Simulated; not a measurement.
**Structure relaxation of Hg₂P₃Cl**

These are results of DFT PBE, scalar-relativistic, plane waves, PAW, not measurements. Cutoff 420 eV, Γ-centred k mesh, Gaussian smearing, no spin polarisation in the final step.

The start is a database structure of Hg₂P₃Cl, space group C2/c (No. 15).

```xyz
12
Lattice="3.9575 -4.4470 0.0000 3.9575 4.4470 0.0000 -1.0703 0.0000 7.6216" Properties=species:S:1:pos:R:3 pbc="T T T"
Hg    5.5604   -1.2093    1.2894
Hg    1.8194   -1.2093    2.5214
Hg    5.0252    1.2093    5.1002
Hg    1.2843    1.2093    6.3322
P     6.4308   -0.5082    4.0181
P    -0.1213   -0.5082    7.4143
P     0.4139    0.5082    3.6035
P     3.6899   -2.7248    1.9054
P     3.1548    2.7248    5.7162
P     6.9659    0.5082    0.2073
Cl    3.6899    1.1376    1.9054
Cl    3.1548   -1.1376    5.7162
```

Steps on the 6×6×4 mesh (12 atoms). 4 of 5 steps are shown, and the free energy counts from the last. Trial steps that were taken back and renewals of the plane-wave basis can be among the rows.

```tsv
step	ΔF (meV/atom)	V (Å³/atom)	P (GPa)	largest force component (eV/Å)
1	3.6	22.36	1.76	0.220
2	0.5	22.95	0.21	0.126
3	0.2	22.99	-0.01	0.038
5	0.0	22.99	0.00	0.005
```

A final relaxation ran on a 6×6×4 mesh. The relaxed crystal, C2/c (No. 15):

```
Hg P Cl
1.0
     3.99656   -4.47547    0.00000
     3.99656    4.47547    0.00000
    -1.03057    0.00000    7.71294
Hg P Cl
4 6 2
Cartesian
  5.6252 -1.2133 1.3083
  1.8526 -1.2133 2.5482
  5.1100 1.2133 5.1648
  1.3373 1.2133 6.4046
  6.5209 -0.5151 4.0625
  -0.0736 -0.5151 7.5069
  0.4417 0.5151 3.6504
  3.7389 -2.7439 1.9282
  3.2236 2.7439 5.7847
  7.0362 0.5151 0.2061
  3.7389 1.1411 1.9282
  3.2236 -1.1411 5.7847
```

| Item | Value |
| --- | --- |
| Volume per atom | 22.99 Å³ |
| Density | 6.37 g/cm³ |
| Energy over the elements | -0.222 eV/atom |
| Gap on the 6×6×4 mesh | 1.24 eV |

The zero of energy is the elements' standard structures at the same level (Cl₂ as a molecule); no fitted shifts are applied.

The final run used a 6×6×4 mesh on its 12-atom cell and 0.02 eV smearing. Spin–orbit coupling is left out.

A structure relaxed within its symmetry needn't be a true minimum.

Cost: 2 runs of about 6.4 core-minutes in all, on Arm Neoverse V1 (shared hosts).